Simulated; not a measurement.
**BiTeBr as a host for Zn**

Computed with DFT PBE+D3(BJ), scalar-relativistic, plane waves, PAW.

Settings: cutoff 420 eV, Γ-centred mesh 6×6×4 on the computed 3-atom cell, Gaussian smearing of 0.02 eV; no spin polarisation for the host; each changed cell takes a mesh and smearing chosen by its own gap and starts from the host's moments or customary ones, or runs without spin. Cells and atoms are relaxed to the nearest stationary point that keeps the symmetry of their start (forces under 0.02 to 0.04 eV/Å, stress under 0.1 to 0.2 GPa); energies are at zero smearing, without zero-point or thermal terms.

Relaxed host (gap on the mesh 1.09 eV):

```yaml
crystal:
  lattice:
    - [4.27597, 0.00000, 0.00000]
    - [-2.13798, 3.70310, 0.00000]
    - [0.00000, 0.00000, 6.47068]
  atoms:
    - { symbol: Bi, position: [0.00000, 0.00000, 0.00740] }
    - { symbol: Te, position: [0.33333, 0.66667, 0.27771] }
    - { symbol: Br, position: [0.66667, 0.33333, 0.71489] }
```

Cases: (1) 1 Zn in a 1×1×1 repeat of the cell, at (0.000 0.000 0.542) in fractions of that repeat, 2.71 Å from the nearest atom of the relaxed host; (2) 1 Zn in a 2×2×1 repeat of the cell, at (0.000 0.000 0.542) in fractions of that repeat, 2.71 Å from the nearest atom of the relaxed host.

Give the energy per Zn taken from Zn metal (negative: uptake is favourable), the mean voltage, the swelling and the final surroundings.

| case | formula | energy per Zn (eV) | mean voltage (V) | ΔV (%) | principal strains (%) | nearest host atoms of the first Zn | gap (eV) |
| --- | --- | --- | --- | --- | --- | --- | --- |
| 1 | ZnBiTeBr | 0.66 | -0.33 | +5.8 | +34.5 -11.3 -11.3 | 6 (BrTe) from 2.69 Å | 0 |
| 2 | ZnBi4Te4Br4 | 1.29 | -0.65 | +6.8 | +2.6 +2.6 +1.4 | 7 (BiBrTe) from 2.91 Å | 0.23 |

Each ion keeps what symmetry its start has, so a lower place off a symmetric site can be missed, above all for H.

Voltages count 2 electrons per Zn and hold for the ions inside the host, not for its break-up into other phases.

Relaxed structure of case 1, the lowest per ion:

```cif
data_structure
_symmetry_space_group_name_H-M 'P 1'
_symmetry_Int_Tables_number 1
_cell_length_a 3.7939
_cell_length_b 3.7939
_cell_length_c 8.7002
_cell_angle_alpha 90.000
_cell_angle_beta 90.000
_cell_angle_gamma 120.000
_cell_volume 108.45
loop_
_atom_site_label
_atom_site_type_symbol
_atom_site_fract_x
_atom_site_fract_y
_atom_site_fract_z
_atom_site_occupancy
Bi1 Bi 0.00000 0.00000 0.04536 1
Te1 Te 0.33333 0.66667 0.30253 1
Br1 Br 0.66667 0.33333 0.68668 1
Zn1 Zn 0.00000 0.00000 0.50710 1
```

Spin-orbit coupling is left out. In ZnBiTeBr a bond of the host changes by more than 0.6 Å or the volume by a third: the framework has rearranged or swollen or shrunk strongly, and the figure may no longer describe a topotactic step.

Cost: 3 runs of about 7.1 core-minutes in all, on AMD EPYC 7B13 (Zen 3) (shared hosts).